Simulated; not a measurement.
NiO2 under changes of volume

One of the cells (10.348 Å³/atom); the others are scaled copies at fixed shape and fractional positions:

```
Ni O
1.0
     2.43770   -1.40705    0.00000
     2.43770    1.40705    0.00000
    -1.60732    0.00000    4.52531
Ni O
1 2
Direct
  0.00000 0.00000 0.00000
  0.26200 0.26200 0.76900
  0.73800 0.73800 0.23100
```

| Item | Value |
| --- | --- |
| Program | unnamed code |
| Functional | LDA |
| Potentials or basis | built-in PAW |
| Cutoff | 420 eV (not typed: the program's choice for these potentials) |
| k mesh | 11 × 11 × 6 |
| Occupations | fermi-dirac, width 0.05 eV |
| Spin | collinear spin, ferromagnetic start |
| Starting moments | [1.0, 0.0, 0.0] μB |

| volume (Å³/atom) | energy over the lowest point (meV/atom) | pressure (GPa) | gap on the mesh (eV) | largest force (eV/Å) |
| --- | --- | --- | --- | --- |
| 9.727 | 0.00 | -14.5 | 0.66 | 1.854 |
| 9.934 | 21.08 | -18.0 | 0.64 | 2.068 |
| 10.141 | 46.42 | -21.1 | 0.62 | 2.263 |
| 10.348 | ? | ? | ? | ? |
| 10.555 | 107.99 | -26.3 | 0.59 | 2.603 |
| 10.762 | 143.27 | -28.4 | 0.57 | 2.750 |
| 10.969 | 181.14 | -30.2 | 0.56 | 2.884 |

**Question.** What does the run at 10.348 Å³/atom give?

**Answer.** Energy over the lowest point 75.51 meV/atom; pressure -23.9 GPa; gap on the mesh 0.60 eV; largest force 2.441 eV/Å.

Worked out: A Birch-Murnaghan fit of order 3 (a polynomial in V^(-2/3)) to the other rows has no minimum within the range. It gives 75.55 meV/atom at 10.348 Å³/atom, against the run's 75.51, and -dE/dV = -23.9 GPa, against -23.9. A straight line through the other rows of the gap, of slope -0.839 eV per unit of ln V, gives 0.61 eV, against the run's 0.60.

Energies are extrapolated to zero smearing.

Caveats: odd divisions of the mesh miss points on the zone boundary, where band edges often lie, so the gap on the mesh can be too wide; the PAW data sets come from PBE, with cores solved anew for the run's functional, which leaves a small shift of forces and pressure; forces of over 1 eV/Å show positions far from the minimum, so gaps and moduli don't describe the material at rest; the starting moments weren't kept.

A mesh can miss the band edges.

Time and hardware: 7 timed runs behind this (LDA single point; inputs of 3 atoms) took 12 to 20 s of wall time each (median 15 s), on one thread of Intel Xeon at 2.3 GHz. Launch command: `dft run input.yaml --threads 1 --pin off --max-ram 3584MiB --backend cpu --events-out ev --progress --plain --runs-dir out`. The hosts were shared, so the times are rough. The program was a development build.
